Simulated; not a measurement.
Cu3N:

```xyz
4
Lattice="3.8070 0.0000 0.0000 0.0000 3.8070 0.0000 0.0000 0.0000 3.8070" Properties=species:S:1:pos:R:3 pbc="T T T"
Cu    0.0000    0.0000    1.9035
Cu    0.0000    1.9035    0.0000
Cu    1.9035    0.0000    0.0000
N     0.0000    0.0000    0.0000
```

```yaml
Program: an electronic-structure code
Task: relaxation of cell and atoms
Functional: PBEsol
Potentials_or_basis: built-in PAW
Cutoff: "420 eV (not typed: the program's choice for these potentials)"
k_mesh: 7 × 7 × 7
Occupations: fermi-dirac, width 0.05 eV
Spin: no spin polarisation
```

At the start: volume 13.79 Å³/atom.

**Question.** Where does the relaxation end?

**Answer.** It ends after 7 steps and the volume is 13.34 Å³/atom (-3.3 %); space group Pm-3m (No. 221, to 0.05 Å).

Step by step:
```csv
step,energy change (eV),largest force (eV/Å),volume (Å³)
1,0.0000,0.0000,55.18
2,-0.0180,0.0000,54.37
3,-0.0274,0.0000,53.30
4,-0.0273,0.0000,53.37
5,-0.0248,0.0000,53.37
6,-0.0248,0.0000,53.35
7,-0.0248,0.0000,53.35
```

Final structure:
```
Cu N
1.0
     3.76446    0.00000    0.00000
     0.00000    3.76446    0.00000
     0.00000    0.00000    3.76446
Cu N
3 1
Direct
  0.00000 0.00000 0.50000
  0.00000 0.50000 0.00000
  0.50000 0.00000 0.00000
  0.00000 0.00000 0.00000
```

Caveat: the plane-wave basis is chosen anew once the cell has moved, so the energies of steps on either side of that aren't comparable; the PAW data sets come from PBE, with cores solved anew for the run's functional, which leaves a small shift of forces and pressure.

Cost: the PBEsol cell relaxation behind this (4 atoms in its input) took 18 s (wall time) on 2 threads of Intel Xeon at 2.5 GHz (Skylake/Cascade Lake), with a peak memory of 0.38 GiB. Command: `dft run input.yaml --threads 2 --pin off --max-ram 5632MiB --backend cpu --events-out ev --progress --plain --runs-dir out`. The host was shared, so the time is rough. The program was a development build.
